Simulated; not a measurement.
## In₂O₃: moving In off its site

In₂O₃, R-3c, a = 5.462 Å, c = 14.372 Å. This isn't the usual stable structure of the compound. The program: LDA, PAW, 420 eV, Γ-centred 6×6×6 mesh on 10 atoms, Gaussian smearing 0.05 eV; no spin polarisation.

```
CELL_PARAMETERS angstrom
2.73089 1.57668 4.79072
-2.73089 1.57668 4.79072
0.00000 -3.15336 4.79072
ATOMIC_POSITIONS crystal
In 0.35768 0.35768 0.35768
In 0.14232 0.14232 0.14232
In 0.64232 0.64232 0.64232
In 0.85768 0.85768 0.85768
O 0.54553 0.95447 0.25000
O 0.25000 0.54553 0.95447
O 0.95447 0.25000 0.54553
O 0.45447 0.04553 0.75000
O 0.75000 0.45447 0.04553
O 0.04553 0.75000 0.45447
```

Atom 1 (In) moves by x along the unit vector (0.000, 0.000, -1.000), with its periodic images; all else is held. y is the free energy of the cell over the start, F the force along the path summed over the moved atoms.

| x (Å) | y (meV) | F (eV/Å) |
| --- | --- | --- |
| -0.200 | ? | ? |
| -0.150 | 130.8 | 1.63 |
| -0.100 | 60.7 | 1.16 |
| -0.050 | 15.8 | 0.62 |
| 0.000 | 0.0 | 0.00 |
| 0.050 | 17.1 | -0.70 |
| 0.100 | 70.9 | -1.47 |
| 0.150 | 165.5 | -2.32 |
| 0.175 | 229.2 | -2.78 |
| 0.200 | 304.7 | -3.26 |

Problem. Fit y = c2 x² + c3 x³ + c4 x⁴ to the energies of the other rows, give the force constant, and predict energy and force of the missing row.

Solution. Least squares on the rows shown. y = 6576.0 x² + 5134.3 x³ + 354.60 x⁴. The force constant is 2 c2 = 13.2 eV/Å² (for all images moving together, not for a lone atom). The force −dy/dx at the missing row is 2.03 eV/Å (computed 2.02). At x = -0.200 the fit asked for gives 222.5 meV. The run gave 222.4 meV, so the fit is 0.1 meV too high, a small miss on the scale of the series.

Cost: 10 of the runs behind this (LDA single point; inputs of 10 atoms) took 24 to 34 s of wall time each (median 26 s), on 2 threads of Intel Xeon at 2.5 GHz (Skylake/Cascade Lake). Launch command: `dft run input.yaml --threads 2 --pin off --max-ram 5120MiB --backend cpu --events-out ev --progress --plain --runs-dir out`. The hosts were shared, and the program was a development build.
